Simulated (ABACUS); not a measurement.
# SnTe (Fm-3m) in ABACUS: a series of runs

One crystal, SnTe, is run at these levels: HLE16, PBE; tasks: band structure, equation of state.

Program: ABACUS 3.10.1. These are calculated values, not measurements. Logs are shortened: lines on timing, memory, paths and dates and some standing lists are left out, and cuts for length are marked.

**Measured values to compare with.**

From a printed reference work, textbook, for a bulk crystal of SnTe at 300 K: band gap 0.18 eV (direct).

The results are compared with them further down.

### 1 The structure

Symmetry: Fm-3m, No. 225, cubic system. Conventional cell: a = 6.302 Å, b = 6.302 Å, c = 6.302 Å, α = 90.00°, β = 90.00°, γ = 90.00°. Te (site symmetry m-3m) has 6 Sn at 3.15 Å as nearest neighbours. Sn (site symmetry m-3m) has 6 Te at 3.15 Å as nearest neighbours.

### 2 Band structure, HLE16

Input file INPUT:

```
INPUT_PARAMETERS
suffix              SnTe
calculation         nscf
basis_type          pw
pseudo_dir          ./
symmetry            -1
dft_functional      GGA_XC_HLE16
ecutwfc             40.0
pseudo_rcut         10
nspin               1
nbands              20
ks_solver           dav
smearing_method     fd
smearing_sigma      0.00367493
scf_thr             1e-08
scf_nmax            100
mixing_type         broyden
mixing_beta         0.7
ecutrho             320.0
init_chg            file
pw_diag_thr         1e-07
out_band            1
kpar                4
```

Input file STRU:

```
ATOMIC_SPECIES
Te 127.6000 te_pbe_v1.uspp.F.UPF
Sn 118.7100 sn_pbe_v1.4.uspp.F.UPF

LATTICE_CONSTANT
1.8897261246

LATTICE_VECTORS
0.0000000000 3.1508500000 3.1508500000
3.1508500000 0.0000000000 3.1508500000
3.1508500000 3.1508500000 0.0000000000

ATOMIC_POSITIONS
Cartesian

Te
0.0
1
3.1508500000 3.1508500000 3.1508500000 1 1 1

Sn
0.0
1
0.0000000000 0.0000000000 0.0000000000 1 1 1
```

Input file KPT:

```
K_POINTS
12
Line
0.00000000 0.00000000 0.00000000 10 // G
0.50000000 0.00000000 0.50000000 10 // X
0.50000000 0.25000000 0.75000000 10 // W
0.37500000 0.37500000 0.75000000 10 // K
0.00000000 0.00000000 0.00000000 10 // G
0.50000000 0.50000000 0.50000000 10 // L
0.62500000 0.25000000 0.62500000 10 // U
0.50000000 0.25000000 0.75000000 10 // W
0.50000000 0.50000000 0.50000000 10 // L
0.37500000 0.37500000 0.75000000 1 // K
0.62500000 0.25000000 0.62500000 10 // U
0.50000000 0.00000000 0.50000000 1 // X
```

Potentials or basis: GBRV ultrasoft 1.5 PBE, plane waves.

The run is started by

```console
$ OMP_NUM_THREADS=1 mpirun -np 4 abacus > log
```

running log:

```text
ABACUS v3.10.1

               Atomic-orbital Based Ab-initio Computation at UStc

 ------------------------------------------------------------------------------------

 READING GENERAL INFORMATION
                           global_out_dir = OUT.SnTe/
                           global_in_card = INPUT
                               pseudo_dir = ./
                              orbital_dir =
                                    DSIZE = 4
                                    GSIZE = 1

 READING UNITCELL INFORMATION
                                    ntype = 2
                  lattice constant (Bohr) = 1.88973
              lattice constant (Angstrom) = 1

 READING ATOM TYPE 1
                               atom label = Te
                      L=0, number of zeta = 1
                      L=1, number of zeta = 1
                      L=2, number of zeta = 1
             number of atom for this type = 1

 READING ATOM TYPE 2
                               atom label = Sn
                      L=0, number of zeta = 1
                      L=1, number of zeta = 1
                      L=2, number of zeta = 1
             number of atom for this type = 1

                        TOTAL ATOM NUMBER = 2
CARTESIAN COORDINATES ( UNIT =       1.889726124600 Bohr ).
    atom                   x                   y                   z     mag                  vx                  vy                  vz
tauc_Te1            3.1508500000        3.1508500000        3.1508500000  0.0000        0.0000000000        0.0000000000        0.0000000000
tauc_Sn1            0.0000000000        0.0000000000        0.0000000000  0.0000        0.0000000000        0.0000000000        0.0000000000

                          Volume (Bohr^3) = 422.192
                             Volume (A^3) = 62.5623

 Lattice vectors: (Cartesian coordinate: in unit of a_0)
                   +0            +3.15085            +3.15085
             +3.15085                  +0            +3.15085
             +3.15085            +3.15085                  +0
 Reciprocal vectors: (Cartesian coordinate: in unit of 2 pi/a_0)
            -0.158687           +0.158687           +0.158687
            +0.158687           -0.158687           +0.158687
            +0.158687           +0.158687           -0.158687
 The esolver type has been set to : ksdft_pw

                PAO radial cut off (Bohr) = 10

 Read in pseudopotential file is te_pbe_v1.uspp.F.UPF
                     pseudopotential type = US
          exchange-correlation functional = PBE
                 nonlocal core correction = 1
                        valence electrons = 6
                                     lmax = 2
                           number of zeta = 2
                     number of projectors = 5
                           L of projector = 0
                           L of projector = 0
                           L of projector = 1
                           L of projector = 1
                           L of projector = 2
 XC functional updated to : GGA_XC_HLE16
          exchange-correlation functional = GGA_XC_HLE16
                PAO radial cut off (Bohr) = 10

 Read in pseudopotential file is sn_pbe_v1.4.uspp.F.UPF
                     pseudopotential type = US
          exchange-correlation functional = PBE
                 nonlocal core correction = 1
                        valence electrons = 14
                                     lmax = 2
                           number of zeta = 3
                     number of projectors = 6
                           L of projector = 0
                           L of projector = 0
                           L of projector = 1
                           L of projector = 1
                           L of projector = 2
                           L of projector = 2
 XC functional updated to : GGA_XC_HLE16
          exchange-correlation functional = GGA_XC_HLE16
     initial pseudo atomic orbital number = 13

 SETUP THE ELECTRONS NUMBER
            electron number of element Te = 6
[... 57 lines left out ...]

 Make real space PAO into reciprocal space.
       max mesh points in Pseudopotential = 771
     dq(describe PAO in reciprocal space) = 0.01
                                    max q = 763

 number of pseudo atomic orbitals for Te is 2
WARNING: norm of atomic wavefunction # 2 of atomic type Te is 0.999973, renormalized

 number of pseudo atomic orbitals for Sn is 3
WARNING: norm of atomic wavefunction # 3 of atomic type Sn is 0.999978, renormalized

 -------------------------------------------
 NONSELF-CONSISTENT
 -------------------------------------------
                                 init_chg = file
 try to read charge from file
 Read in the charge density: OUT.SnTe//SnTe-CHARGE-DENSITY.restart

 PW ALGORITHM --------------- ION=   1  ELEC=   1--------------------------------
 k(1/102) Iter steps (avg)=11 threshold=1e-07
 k(2/102) Iter steps (avg)=11 threshold=1e-07
 k(3/102) Iter steps (avg)=12 threshold=1e-07
 k(4/102) Iter steps (avg)=13 threshold=1e-07
 k(5/102) Iter steps (avg)=15 threshold=1e-07
 k(6/102) Iter steps (avg)=20 threshold=1e-07
 k(7/102) Iter steps (avg)=26 threshold=1e-07
 k(8/102) Iter steps (avg)=24 threshold=1e-07
 k(9/102) Iter steps (avg)=25 threshold=1e-07
 k(10/102) Iter steps (avg)=27 threshold=1e-07
[... 6 lines left out ...]
 k(17/102) Iter steps (avg)=39 threshold=1e-07
 k(18/102) Iter steps (avg)=20 threshold=1e-07
 k(19/102) Iter steps (avg)=24 threshold=1e-07
 k(20/102) Iter steps (avg)=18 threshold=1e-07
 k(21/102) Iter steps (avg)=21 threshold=1e-07
 k(22/102) Iter steps (avg)=19 threshold=1e-07
 k(23/102) Iter steps (avg)=20 threshold=1e-07
 k(24/102) Iter steps (avg)=25 threshold=1e-07
 k(25/102) Iter steps (avg)=21 threshold=1e-07
 k(26/102) Iter steps (avg)=27 threshold=1e-07
[... levels at 26 k points of this process ...]

 Density error is 0.00000000000
                          Error Threshold = 1.00000000000e-07
----------------------------------------------------------
     Energy           Rydberg                 eV
----------------------------------------------------------
 E_KohnSham     -199.9291980523      -2720.1762900820
 E_KS(sigma->0) -199.9291831218      -2720.1760869418
 E_Harris       -199.9291980523      -2720.1762900820
 E_band         -13.7168894903       -186.6278559041
 E_one_elec     -72.8893766047       -991.7108454919
 E_Hartree      50.0114694275        680.4409495663
 E_xc           -72.3559195026       -984.4527892650
 E_Ewald        -104.6953415114      -1424.4531986110
 E_entropy(-TS) -0.0000298610        -0.0004062804
 E_descf        0.0000000000         0.0000000000
 E_exx          0.0000000000         0.0000000000
 E_Fermi        0.4713888493         6.4135743235
----------------------------------------------------------

 charge density convergence is achieved
 final etot is -2720.1762901 eV
 EFERMI = 6.4135743235 eV

 STATE ENERGY(eV) AND OCCUPATIONS    NSPIN == 1
 1/26 kpoint (Cartesian) = 0.0000 0.0000 0.0000 (1807 pws)
       1       -19.2971      0.0196078
       2       -19.2971      0.0196078
       3       -19.2971      0.0196078
       4       -19.2892      0.0196078
       5       -19.2892      0.0196078
       6       -6.72419      0.0196078
[... 12 lines left out ...]
      19        15.0539    1.75322e-77
      20        15.2594    2.87532e-79

 2/26 kpoint (Cartesian) = 0.0000 0.015869 0.0000 (1820 pws)
       1       -19.2972      0.0196078
       2       -19.2970      0.0196078
       3       -19.2970      0.0196078
       4       -19.2893      0.0196078
       5       -19.2891      0.0196078
       6       -6.69841      0.0196078
[... 12 lines left out ...]
      19        15.2398    4.25557e-79
      20        15.4510    6.23226e-81

 3/26 kpoint (Cartesian) = 0.0000 0.031737 0.0000 (1824 pws)
       1       -19.2973      0.0196078
       2       -19.2966      0.0196078
       3       -19.2966      0.0196078
       4       -19.2898      0.0196078
       5       -19.2889      0.0196078
       6       -6.62212      0.0196078
[... 39 lines left out ...]
       2       -19.2953      0.0196078
       3       -19.2953      0.0196078
       4       -19.2914      0.0196078
       5       -19.2883      0.0196078
       6       -6.33432      0.0196078
[... 12 lines left out ...]
      19        17.3225        0.00000
      20        18.9244        0.00000

 6/26 kpoint (Cartesian) = 0.0000 0.079344 0.0000 (1812 pws)
       1       -19.2980      0.0196078
       2       -19.2944      0.0196078
       3       -19.2944      0.0196078
       4       -19.2926      0.0196078
       5       -19.2880      0.0196078
       6       -6.13913      0.0196078
[... 12 lines left out ...]
      19        18.3043        0.00000
      20        20.3357        0.00000

[... levels at 20 further k points ...]

 --------------------------------------------
 !FINAL_ETOT_IS -2720.176290081999 eV
 --------------------------------------------

 Output bands in file: OUT.SnTe/BANDS_1.dat
```

Run time: 8.7 s. Hardware: 4 MPI ranks of Intel Xeon Platinum 8488C (Sapphire Rapids), shared host; peak memory 0.84 GiB.

Results:

| Item | Value |
| --- | --- |
| Band gap along the path | 0.44 eV, direct |

Levels at the corners of the path, in eV from the Fermi level:
| point | band 6 | band 7 | band 8 | band 9 | band 10 | band 11 | band 12 | band 13 | band 14 | band 15 |
| --- | --- | --- | --- | --- | --- | --- | --- | --- | --- | --- |
| Γ | -13.15 | -5.29 | -2.44 | -2.44 | -2.44 | 3.29 | 3.29 | 3.29 | 5.14 | 5.14 |
| X | -11.81 | -6.90 | -5.45 | -3.85 | -3.85 | 2.94 | 4.65 | 4.65 | 5.97 | 8.80 |
| W | -11.73 | -7.67 | -4.78 | -4.78 | -1.24 | 0.78 | 4.78 | 4.78 | 6.24 | 6.24 |
| K | -11.77 | -7.70 | -5.09 | -3.39 | -2.86 | 2.74 | 3.01 | 4.73 | 5.29 | 8.76 |
| Γ | -13.15 | -5.29 | -2.44 | -2.44 | -2.44 | 3.29 | 3.29 | 3.29 | 5.14 | 5.14 |
| L | -12.04 | -8.51 | -2.12 | -2.12 | -0.21 | 0.23 | 0.32 | 0.32 | 8.67 | 9.18 |
| U | -11.77 | -7.70 | -5.09 | -3.39 | -2.86 | 2.74 | 3.01 | 4.73 | 5.29 | 8.76 |
| W | -11.73 | -7.67 | -4.78 | -4.78 | -1.24 | 0.78 | 4.78 | 4.78 | 6.24 | 6.24 |
| L | -12.04 | -8.51 | -2.12 | -2.12 | -0.21 | 0.23 | 0.32 | 0.32 | 8.67 | 9.18 |
| K | -11.77 | -7.70 | -5.09 | -3.39 | -2.86 | 2.74 | 3.01 | 4.73 | 5.29 | 8.76 |
| U | -11.77 | -7.70 | -5.09 | -3.39 | -2.86 | 2.74 | 3.01 | 4.73 | 5.29 | 8.76 |
| X | -11.81 | -6.90 | -5.45 | -3.85 | -3.85 | 2.94 | 4.65 | 4.65 | 5.97 | 8.80 |

Caveat: the potentials were made for a functional far from this one; the density is read from an earlier self-consistent run, whose mesh may be coarse; the potentials were made for another functional, which shifts forces and pressure; spin-orbit coupling is left out, which moves the levels of the heavy elements.

### 3 Equation of state, HLE16, 29.40 Å³/atom (volume scaled by 0.94)

Input file INPUT:

```
INPUT_PARAMETERS
suffix              SnTe
calculation         scf
basis_type          pw
pseudo_dir          ./
latname             fcc
symmetry            1
dft_functional      GGA_XC_HLE16
ecutwfc             40
pseudo_rcut         10
nspin               1
nbands              14
ks_solver           dav
smearing_method     fd
smearing_sigma      0.00367493
scf_thr             1e-08
scf_nmax            100
mixing_type         broyden
mixing_beta         0.7
cal_force           1
cal_stress          1
ecutrho             320
kpar                4
```

Input file STRU:

```
ATOMIC_SPECIES
Te 127.6000 te_pbe_v1.uspp.F.UPF
Sn 118.7100 sn_pbe_v1.4.uspp.F.UPF

LATTICE_CONSTANT
11.6653885580

ATOMIC_POSITIONS
Direct

Te
0.0
1
0.5000000000 0.5000000000 0.5000000000 1 1 1

Sn
0.0
1
0.0000000000 0.0000000000 0.0000000000 1 1 1
```

Input file KPT:

```
K_POINTS
0
Gamma
6 6 6 0 0 0
```

Potentials or basis: GBRV ultrasoft 1.5 PBE, plane waves.

The run is started by

```console
$ OMP_NUM_THREADS=1 mpirun -np 4 abacus > log
```

Run time: 15 s. Hardware: 4 MPI ranks of Intel Xeon Platinum 8488C (Sapphire Rapids), shared host; peak memory 0.8 GiB.

The run converged. Its results:

- Free energy: -2719.3027 eV
- Pressure: -3.0 GPa
- Band gap on the k mesh: 0.21 eV, direct

Caveat: the potentials were made for a functional far from this one; the potentials were made for another functional, which shifts forces and pressure; spin-orbit coupling is left out, which moves the levels of the heavy elements.

### 4 Equation of state, HLE16, 30.66 Å³/atom (volume scaled by 0.98)

INPUT is that of step 3.

STRU, as its differences from that of step 3:

```diff
@@ -5,3 +5,3 @@
 LATTICE_CONSTANT
-11.6653885580
+11.8285619789
```

KPT is that of step 3.

The run is started by

```console
$ OMP_NUM_THREADS=1 mpirun -np 4 abacus > log
```

Wall time 15 s (4 MPI ranks of Intel Xeon Platinum 8488C (Sapphire Rapids), shared host); peak memory 0.84 GiB.

It converged, with:

```yaml
Free_energy: -2719.2453 eV
Pressure: -4.3 GPa
Band_gap_on_the_k_mesh: 0.37 eV, direct
```

Caveat: the potentials were made for a functional far from this one; the potentials were made for another functional, which shifts forces and pressure; spin-orbit coupling is left out, which moves the levels of the heavy elements.

### 5 Equation of state, HLE16, 31.91 Å³/atom (volume scaled by 1.02)

INPUT is that of step 4.

STRU, as its differences from that of step 4:

```diff
@@ -5,3 +5,3 @@
 LATTICE_CONSTANT
-11.8285619789
+11.9873535710
```

KPT is that of step 4.

The run is started by

```console
$ OMP_NUM_THREADS=1 mpirun -np 4 abacus > log
```

Wall time 16 s (4 MPI ranks of Intel Xeon Platinum 8488C (Sapphire Rapids), shared host); peak memory 0.84 GiB.

Results (log left out):

```yaml
Free_energy: -2719.1692 eV
Pressure: -5.4 GPa
Band_gap_on_the_k_mesh: 0.51 eV, direct
```

Caveat: the potentials were made for a functional far from this one; the potentials were made for another functional, which shifts forces and pressure; spin-orbit coupling is left out, which moves the levels of the heavy elements.

### 6 Equation of state, HLE16, 33.16 Å³/atom (volume scaled by 1.06)

INPUT is that of step 5.

STRU, as its differences from that of step 5:

```diff
@@ -5,3 +5,3 @@
 LATTICE_CONSTANT
-11.9873535710
+12.1420461626
```

KPT is that of step 5.

Potentials or basis: GBRV ultrasoft 1.5 PBE, plane waves.

The run is started by

```console
$ OMP_NUM_THREADS=1 mpirun -np 4 abacus > log
```

It took 17 s on 4 MPI ranks of Intel Xeon Platinum 8488C (Sapphire Rapids), shared host; peak memory 0.88 GiB.

Results (log left out):

* Free energy: -2719.0789 eV
* Pressure: -6.1 GPa
* Band gap on the k mesh: 0.63 eV, direct

Caveat: the potentials were made for a functional far from this one; the potentials were made for another functional, which shifts forces and pressure; spin-orbit coupling is left out, which moves the levels of the heavy elements.

### 7 Equation of state, HLE16

No new run: the results of the series are fitted here.

Results:

```yaml
Equilibrium_volume: "27.45 Å³/atom (rough: see the caveat)"
Bulk_modulus: 51 GPa (rough)
```

Energy against volume, from the lowest point:
```tsv
volume (Å³/atom)	energy (meV/atom)
29.404	0.00
30.656	28.70
31.907	66.73
33.158	111.91
```

Caveat: the potentials were made for a functional far from this one; the minimum lies near or beyond the end of the volumes run; the potentials were made for another functional, which shifts forces and pressure. Spin-orbit coupling is left out, which matters for the levels of Te.

### 8 Band structure, PBE

Input file INPUT:

```
INPUT_PARAMETERS
suffix              SnTe
calculation         nscf
basis_type          lcao
pseudo_dir          ./
orbital_dir         ./
symmetry            -1
dft_functional      pbe
ecutwfc             100.0
pseudo_rcut         10
nspin               1
nbands              25
ks_solver           genelpa
smearing_method     fd
smearing_sigma      0.00367493
scf_thr             1e-07
scf_nmax            100
mixing_type         broyden
mixing_beta         0.7
init_chg            file
out_band            1
```

Input file STRU:

```
ATOMIC_SPECIES
Te 127.6000 Te_ONCV_PBE-1.2.upf
Sn 118.7100 Sn_ONCV_PBE-1.2.upf

NUMERICAL_ORBITAL
Te_confined-atom_8au_2s2p2d.orb
Sn_confined-atom_8au_2s2p2d.orb

LATTICE_CONSTANT
1.8897261246

LATTICE_VECTORS
0.0000000000 3.1508500000 3.1508500000
3.1508500000 0.0000000000 3.1508500000
3.1508500000 3.1508500000 0.0000000000

ATOMIC_POSITIONS
Direct

Te
0.0
1
0.5000000000 0.5000000000 0.5000000000 1 1 1

Sn
0.0
1
0.0000000000 0.0000000000 0.0000000000 1 1 1
```

Input file KPT:

```
K_POINTS
12
Line
0.00000000 0.00000000 0.00000000 10 // G
0.50000000 0.00000000 0.50000000 10 // X
0.50000000 0.25000000 0.75000000 10 // W
0.37500000 0.37500000 0.75000000 10 // K
0.00000000 0.00000000 0.00000000 10 // G
0.50000000 0.50000000 0.50000000 10 // L
0.62500000 0.25000000 0.62500000 10 // U
0.50000000 0.25000000 0.75000000 10 // W
0.50000000 0.50000000 0.50000000 10 // L
0.37500000 0.37500000 0.75000000 1 // K
0.62500000 0.25000000 0.62500000 10 // U
0.50000000 0.00000000 0.50000000 1 // X
```

Potentials or basis: SG15 ONCV 1.2 PBE, DZP LCAO (the cutoffs set its grid).

The run is started by

```console
$ OMP_NUM_THREADS=1 mpirun -np 4 abacus > log
```

Run time: 0.89 s. Hardware: 4 MPI ranks of Intel Xeon Platinum 8488C (Sapphire Rapids), shared host; peak memory 0.44 GiB.

It converged, with:

```
Band gap along the path : 0.05 eV, direct
```

Levels at the corners of the path, in eV from the Fermi level:
```
point  band 12  band 13  band 14  band 15  band 16  band 17  band 18  band 19
    Γ    -4.83    -2.22    -2.22    -2.22     3.45     3.45     3.45     4.68
    X    -6.62    -5.72    -3.86    -3.86     2.30     5.03     5.03     6.31
    W    -7.52    -4.97    -4.97    -0.92     0.77     4.86     4.86     6.28
    K    -7.57    -5.32    -3.37    -2.84     2.96     3.14     4.44     5.55
    Γ    -4.83    -2.22    -2.22    -2.22     3.45     3.45     3.45     4.68
    L    -8.48    -1.93    -1.93    -0.02     0.03     0.23     0.23     8.74
    U    -7.57    -5.32    -3.37    -2.84     2.96     3.14     4.44     5.55
    W    -7.52    -4.97    -4.97    -0.92     0.77     4.86     4.86     6.28
    L    -8.48    -1.93    -1.93    -0.02     0.03     0.23     0.23     8.74
    K    -7.57    -5.32    -3.37    -2.84     2.96     3.14     4.44     5.55
    U    -7.57    -5.32    -3.37    -2.84     2.96     3.14     4.44     5.55
    X    -6.62    -5.72    -3.86    -3.86     2.30     5.03     5.03     6.31
```

Caveat: the atomic orbitals were generated for these runs and aren't a published set; the density is read from an earlier self-consistent run, whose mesh may be coarse; spin-orbit coupling is left out, which moves the levels of the heavy elements; the basis of atomic orbitals isn't converged, which shifts pressures, moduli and gaps.

### 9 Comparison with measurements

Step 8. A measured gap of SnTe is 0.18 eV (direct; 300 K; a printed reference work, textbook); the calculated 0.05 eV misses it by -0.13 eV. Spin-orbit coupling on Sn, Te is left out. The value is that of PBE in an atomic basis (SG15 ONCV 1.2 PBE, DZP LCAO (the cutoffs set its grid)), whose error adds to the functional's,, without temperature or zero-point motion. Semilocal functionals fall short of measured gaps as a rule.
